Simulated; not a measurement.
# HgPd (P4/mmm): PBEsol against r²SCAN

```
CELL_PARAMETERS angstrom
3.01725 0.00000 0.00000
0.00000 3.01725 0.00000
0.00000 0.00000 3.72554
ATOMIC_POSITIONS crystal
Hg 0.00000 0.00000 0.00000
Pd 0.50000 0.50000 0.50000
```

This cell (16.96 Å³ an atom) was relaxed by PAW under PBEsol, and each functional gets its own cell relaxed so. Quantity: elastic moduli (Hill averages, relaxed ions; θ_D from sound speeds over directions).

Runs: (1) PBEsol, PAW on the program's default frozen-core files (fitted under PBE), scalar-relativistic; k mesh 16×16×14, strains of ±0.003, Fermi-Dirac smearing of 0.100 eV, cutoff 420 eV. (2) r²SCAN, PAW on the program's default frozen-core files (fitted under PBE), scalar-relativistic; k mesh 14×14×12, strains of ±0.005, Fermi-Dirac smearing of 0.100 eV, cutoff 500 eV.

Under PBEsol: B = 146 GPa, G = 40.5 GPa, C11 = 192 GPa, C33 = 172 GPa, C44 = 63.8 GPa, ν = 0.373, θ_D = 213 K.

Question: Which way does r²SCAN move the volume, and by how much?

Answer: a = 3.053, c = 3.753 Å, 17.49 Å³ an atom: 3.1 % larger.

Question: What does r²SCAN give for these quantities?

Answer: 

| quantity | PBEsol | r²SCAN | change |
| --- | --- | --- | --- |
| B | 146 GPa | 129 GPa | -12 % |
| G | 40.5 GPa | 32.6 GPa | -19 % |
| C11 | 192 GPa | 167 GPa | -13 % |
| C33 | 172 GPa | 149 GPa | -13 % |
| C44 | 63.8 GPa | 51.9 GPa | -19 % |
| ν | 0.373 | 0.383 | +3 % |
| θ_D | 213 K | 192 K | -10 % |

Limits of these numbers: frozen-core PAW files fitted under PBE, their cores solved anew for the functional of the run; responses of metals move with mesh and smearing; no spin-orbit coupling on heavy atoms; the softest shear constant rests on one k mesh, and a soft shear can herald a distortion on cooling; elastic stability says nothing of phonons or of other phases.

Wall time of the runs with 2 atoms in the input: PBEsol elastic-constant run, 2.8 min on one thread of Intel Xeon Platinum 8375C (Ice Lake); r2SCAN elastic-constant run, 3.4 min on one thread of AMD EPYC 9R45 (Zen 5). Launch command: `dft run input.yaml --threads 1 --pin off --max-ram 2560MiB --backend cpu --events-out ev --progress --plain --runs-dir out`. Each time covers all that its run computed. The hosts were shared with other jobs. The program was a development build.
